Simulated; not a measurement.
Input for the program (plane-wave DFT, PAW):

```yaml
crystal:
  lattice:
    - [3.275212, 0.004278, 0.026164]
    - [0.0055476, 4.1778252, -0.0129042]
    - [0.0578984, -0.0220206, 7.1603308]
  atoms:
    - { symbol: Cu, position: [0.0156477072, 0.5026693371, 0.4312791533] }
    - { symbol: Cu, position: [0.4843522928, -0.0026693371, 0.5687208467] }
    - { symbol: Te, position: [-0.0044213569, -0.0124178061, 0.2242536433] }
    - { symbol: Te, position: [0.5044213569, 0.5124178061, 0.7757463567] }
basis:
  ecutwfc: 420
kpoints:
  mp_grid: { grid: [12, 10, 6] }
hamiltonian:
  xc: pbe
scf:
  occupations: { method: gaussian, width: 0.1 }
output:
  forces: true
  stress: true
  eigenvalues: true
```

It can be run as
```bash
dft run input.yaml --threads 1 --pin off --backend cpu --events-out ev --progress --plain --runs-dir out  # memory cap (--max-ram) not shown
```

Theory: DFT PBE, scalar-relativistic, plane waves, PAW.

Abridged output:

```
Pseudopotentials: kind: paw
Pseudopotential: Cu, paw, valence charge 19, recommended cutoff 420 eV (normal)
Pseudopotential: Te, paw, valence charge 16, recommended cutoff 420 eV (normal)
Functional definition: PBE
Crystal: 4 atoms, lattice volume = 97.969 Å³
Basis set: ecut = 420 eV, 1903 PW (Γ), exchange–correlation on 48×60×96 points (8 copies of the dense FFT grid, shifted against one another)
Bands: 42, of which v1, the nominal top of the filled ones, is band 35 counted from 1 (34 counted from 0)
Symmetry: 2 space group operations
Space group: P-1 (ITA 2), of the structure as read, at distance tolerance 4.6e-5 Å
k-points: 364 of 720
Initial density: superposition of atomic densities (neutral atoms: chi_scale 0, normalization atom), corrected by the library's trained network
Initial wavefunctions: pseudopotential atomic-orbital guess
Functional: x = pbe(κ = 0.804, μ = 0.21951497), c = pbe(β = 0.06672455)
SCF iter   1: F=—  HF=-27210.297590 eV  |F-HF|=—  |Δ(HF+E_count)|=         —  Δρ=3.12e-3  dr2=9.62e-3  ethr=1.77e-3  ⟨swp⟩=6.9  Hψ=61923  notcnv=0  defer=139
SCF iter   2: F=—  HF=-27210.297511 eV  |F-HF|=—  |Δ(HF+E_count)|=   7.94e-5  Δρ=1.97e-3  dr2=2.36e-3  ethr=1.37e-5  ⟨swp⟩=2.0  Hψ=24830  notcnv=0  defer=212
SCF iter   3: F=—  HF=-27210.297457 eV  |F-HF|=—  |Δ(HF+E_count)|=   5.36e-5  Δρ=2.15e-3  dr2=2.61e-3  ethr=3.37e-6  ⟨swp⟩=2.0  Hψ=27305  notcnv=0  defer=212
SCF iter   4: F=—  HF=-27210.296972 eV  |F-HF|=—  |Δ(HF+E_count)|=   4.85e-4  Δρ=9.20e-4  dr2=5.32e-4  ethr=3.37e-6  ⟨swp⟩=2.0  Hψ=17941  notcnv=0  defer=212
SCF iter   5: F=—  HF=-27210.296870 eV  |F-HF|=—  |Δ(HF+E_count)|=   1.03e-4  Δρ=2.71e-4  dr2=4.53e-5  ethr=7.60e-7  ⟨swp⟩=2.0  Hψ=18175  notcnv=0  defer=212
SCF iter   6: F=—  HF=-27210.296871 eV  |F-HF|=—  |Δ(HF+E_count)|=   1.49e-6  Δρ=3.59e-5  dr2=9.86e-7  ethr=6.47e-8  ⟨swp⟩=2.0  Hψ=19399  notcnv=0  defer=212
SCF iter   7: F=-27210.296871 eV  HF=-27210.296871 eV  |F-HF|=2.07e-9  |Δ(HF+E_count)|=   3.22e-8  Δρ=4.29e-6  dr2=1.65e-8  ethr=1.43e-10  ⟨swp⟩=8.3  Hψ=77802  notcnv=0
SCF 1 converged in 7 iterations: F = -27210.296871 eV  dr2 = 1.65e-8
SCF converged after 7 iterations
Free energy (F): -27210.296871 eV
Harris-Foulkes:  -27210.296871 eV  (|F-HF|=2.07e-9)
Internal energy: -27210.289664 eV  (E = F + TS)
E sigma→0 (E₀):  -27210.293268 eV
Entropy (-TS):   -0.007208 eV (-1.802 meV/atom)
Fermi energy:    9.603738 eV
--- Per-component energies (eV) ---
  E_band       = -1472.758585
  E_kinetic    = 957.838696
  E_local      = -15355.644067  (includes V_loc(G=0)·N_el)
  E_nonlocal   = 171.025277
  E_hartree    = 7436.142785
  E_xc         = -424.127830
  E_vxc        = -434.586651  (∫ρ·V_xc dr)
  E_paw        = -12661.296661  (= ΣΔE_a)
  E_vpaw       = -1683.676980  (= ΣTr[D̂ρ^β])
  E_aug_tail   = 0.000175  (compensation charges beyond the density's cutoff)
  E_ewald      = -7334.228040
  E_smearing   = -0.007208  (= −TS)
--- Forces (eV/Å), atoms counted from 1 ---
  atom   1  Cu    -0.01989045    -0.26857752     0.60612001
  atom   2  Cu     0.01989045     0.26857752    -0.60612001
  atom   3  Te     0.07203599     0.29800327     0.29395704
  atom   4  Te    -0.07203599    -0.29800327    -0.29395704
--- Stress (GPa, compression-positive) ---
       -3.871824      -0.077663      -0.520147
       -0.077663      -1.974176      -1.325515
       -0.520147      -1.325515      -1.951390
  P = ⅓ Tr σ = -2.5991 GPa (-25.991 kbar)
--- Band table (eV; the first three rows and the last of 364) ---
  k-point 0: bands = ["-102.6119", "-102.6099", "-60.0727", "-60.0578", "-60.0241", "-60.0199", "-59.9105", "-59.9018", "-27.3751", "-27.3751", "-27.3158", "-27.3151", "-27.3079", "-27.3074", "-27.2325", "-27.2308", "-27.2236", "-27.2232", "-2.8690", "-2.0527", "3.7638", "5.9297", "5.9876", "6.3823", "6.8298", "6.9021", "7.2264", "7.2457", "7.3576", "7.4491", "7.7670", "7.8120", "8.9894", "9.9549", "11.0780", "11.2404", "12.0419", "12.2845", "13.9017", "14.3248", "16.5139", "17.3718"]
  k-point 1: bands = ["-102.6119", "-102.6099", "-60.0727", "-60.0578", "-60.0241", "-60.0199", "-59.9105", "-59.9018", "-27.3752", "-27.3751", "-27.3158", "-27.3151", "-27.3079", "-27.3074", "-27.2325", "-27.2309", "-27.2236", "-27.2232", "-2.8255", "-2.1190", "3.9169", "5.8853", "5.9022", "6.4177", "6.8054", "6.9032", "7.2230", "7.2801", "7.3575", "7.4481", "7.8032", "7.8129", "8.6817", "9.8224", "11.1702", "11.5479", "12.1391", "12.2514", "14.0303", "14.1687", "16.6072", "17.5636"]
  k-point 2: bands = ["-102.6119", "-102.6099", "-60.0727", "-60.0578", "-60.0241", "-60.0199", "-59.9105", "-59.9018", "-27.3752", "-27.3751", "-27.3158", "-27.3151", "-27.3079", "-27.3074", "-27.2324", "-27.2309", "-27.2235", "-27.2233", "-2.7034", "-2.2852", "4.3161", "5.5742", "5.8522", "6.4770", "6.7641", "6.9056", "7.2189", "7.3492", "7.3635", "7.4461", "7.8116", "7.8926", "8.2245", "9.5748", "11.3122", "11.8679", "12.0397", "12.6758", "13.7085", "14.7175", "16.7509", "17.2558"]
  k-point 363: bands = ["-102.6108", "-102.6108", "-60.0665", "-60.0643", "-60.0234", "-60.0206", "-59.9081", "-59.9076", "-27.3287", "-27.3284", "-27.3278", "-27.3274", "-27.3200", "-27.3200", "-27.2314", "-27.2313", "-27.2208", "-27.2208", "-0.5180", "-0.5143", "4.7004", "4.7029", "5.9676", "5.9699", "6.7125", "6.7286", "6.9578", "7.0048", "7.0785", "7.1014", "7.6411", "7.6767", "7.9967", "8.0491", "8.2114", "8.2140", "12.8069", "12.8611", "13.1973", "13.2079", "15.3103", "15.3828"]
```

The run converged.

 The cell holds layers, and where no dispersion correction was added their binding is poorly described.

The PBE single point behind this (4 atoms in its input) needed 77 s on one thread (processor not recorded). The program was a development build.
